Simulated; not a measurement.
Relaxation: KAgO

The command:

```bash
dft run input.yaml --threads 2 --pin off --max-ram 2560MiB --backend cpu --events-out ev --progress --plain --runs-dir out
```

Input:

```yaml
crystal:
  lattice:
    - [-4.91861774, 4.91861774, 2.70715391]
    - [4.91861774, -4.91861774, 2.70715391]
    - [4.91861774, 4.91861774, -2.70715391]
  atoms:
    - { symbol: K, position: [0.7661, 0.9441, 0.178] }
    - { symbol: K, position: [0.0559, 0.2339, 0.822] }
    - { symbol: K, position: [0.7661, 0.5881, 0.822] }
    - { symbol: K, position: [0.4119, 0.2339, 0.178] }
    - { symbol: O, position: [0.2538, 0.4596, 0.2058] }
    - { symbol: O, position: [0.5404, 0.7462, 0.7942] }
    - { symbol: O, position: [0.2538, 0.048, 0.7942] }
    - { symbol: O, position: [0.952, 0.7462, 0.2058] }
    - { symbol: Ag, position: [0.398, 0.602, 0.5] }
    - { symbol: Ag, position: [0.398, 0.898, 0.796] }
    - { symbol: Ag, position: [0.102, 0.898, 0.5] }
    - { symbol: Ag, position: [0.102, 0.602, 0.204] }
  symmetry: { tolerance: 0.0003 }
kpoints:
  mp_grid: { grid: [5, 5, 5], shift: [0, 0, 0] }
magnetization:
  spin_polarized: false
scf:
  occupations: { method: fermi_dirac }
  lower_state_search: "off"
hamiltonian:
  pseudopotentials: { kind: paw }
  xc: r2scan
basis:
  ecutwfc: 500
  fft_grid_basis: typed
relax:
  max_steps: 80
  cell: { p_target: 0.0 }
  f_tol: 0.03
output:
  forces: true
  stress: true
  eigenvalues: true
  bader: true
  populations: true
  elf: true
  write_potential: true
  volumetric_format: npy
  dos:
    e_range: [-12, 8]
    de: 0.05
    projected: { site_lists: { Ag: [Ag], K: [K], O: [O] } }
checkpoint:
  read: saved_state
```

Origin of the cell: a database entry, scaled a little.

The smearing width isn't typed, so it takes its default of 0.1 eV.

The saved state is a converged single point of the same cell.

Steps («new basis» is an SCF on plane waves selected anew at the same cell):

```tsv
step	ΔF (meV/atom)	max force component (eV/Å)	P (GPa)	volume (Å³)	SCF iterations	step was
1	0.0	0.371	0.49	261.97	7	accepted
2	2.5	0.456	0.19	262.56	8	rejected
3	-3.6	0.242	-0.45	265.88	12	accepted
4	-5.5	0.007	0.03	263.41	7	accepted
5	-5.5	0.008	0.03	263.41	7	new basis
```

Before:

Space group I-4m2 (No. 119); the run's cell has a = 7.464 Å, b = 7.464 Å, c = 7.464 Å, α = 97.56°, β = 97.56°, γ = 137.47°. Shortest distances: Ag–O 2.05 Å, K–O 2.65 Å, Ag–Ag 2.91 Å, Ag–K 3.45 Å, K–K 3.50 Å.

The relaxed structure.

Space group I4/mmm (No. 139); the run's cell has a = 7.470 Å, b = 7.470 Å, c = 7.470 Å, α = 97.62°, β = 97.62°, γ = 137.28°. Shortest distances: Ag–O 2.05 Å, K–O 2.67 Å, Ag–Ag 2.93 Å, Ag–K 3.47 Å, K–K 3.51 Å.

```xyz
12
Lattice="-4.9194 4.9194 2.7211 4.9194 -4.9194 2.7211 4.9194 4.9194 -2.7211" Properties=species:S:1:pos:R:3 pbc="T T T"
K     1.7555    0.0000    4.0820
K     4.9194    3.1639   -1.3610
K     3.1639    4.9194    1.3610
K     0.0000    1.7555    1.3601
O     2.0170    0.0000    1.3616
O     4.9194    2.9025    1.3595
O     2.9025    4.9194   -1.3595
O     0.0000    2.0170    4.0806
Ag    3.4565    1.4630    1.3605
Ag    6.3824    1.4630    1.3605
Ag    6.3824   -1.4630    1.3605
Ag    3.4565   -1.4630    1.3605
```

- Free energy lowered by: 5.5 meV/atom
- Volume change: 0.55 %
- Final pressure: 0.03 GPa
- Relaxation steps listed: 5
- Gap on the mesh: 1.91 eV

Caveats: the relaxation held the start's symmetry, so the end may be a saddle point.

The run took 380 s of wall time on 2 CPU thread(s) of a shared host, from a saved density.
